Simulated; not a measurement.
Migration of Na in LiCl

The calculation used DFT PBE, scalar-relativistic, plane waves, PAW. (420 eV cutoff, 2×2×2 k-mesh, Gaussian smearing of 0.02 eV, no spin polarisation)

Host crystal, relaxed:

```
Li Cl
1.0
     0.00000    2.57447    2.57447
     2.57447    0.00000    2.57447
     2.57447    2.57447    0.00000
Li Cl
1 1
Direct
  0.00000 0.00000 0.00000
  0.50000 0.50000 0.50000
```

In a supercell of 16 host sites with charge +1, interstitial Na hops to an equivalent place, moving 2.53 Å between the relaxed ends. Climbing-image nudged elastic band at fixed cell with images 0 (start) to 6 (end), the path measured over all atoms, converged to 0.05 eV/Å; the order of the saddle wasn't checked, and the small cell leaves errors of about a tenth of an eV.

Supercell rows in host cell vectors: 0 -2 2; 0 0 2; -2 0 2. Na was set at (0.250, 0.250, 0.250) of the host cell.

At the relaxed start Na has 4 Cl at 2.40 Å, 1 Li at 2.62 Å, 3 Li at 2.63 Å.

Task: What barrier does the band give, and what surrounds the atom at the top?

Result: 0.36 eV at image 3, where Na has 2 Cl at 2.26 Å, 1 Li at 2.42 Å, 1 Li at 2.43 Å, 2 Cl at 2.89 Å, 2 Cl at 2.90 Å.

Cost: 1 run of about 2.5 core-minutes, on Arm Neoverse V2 (shared hosts).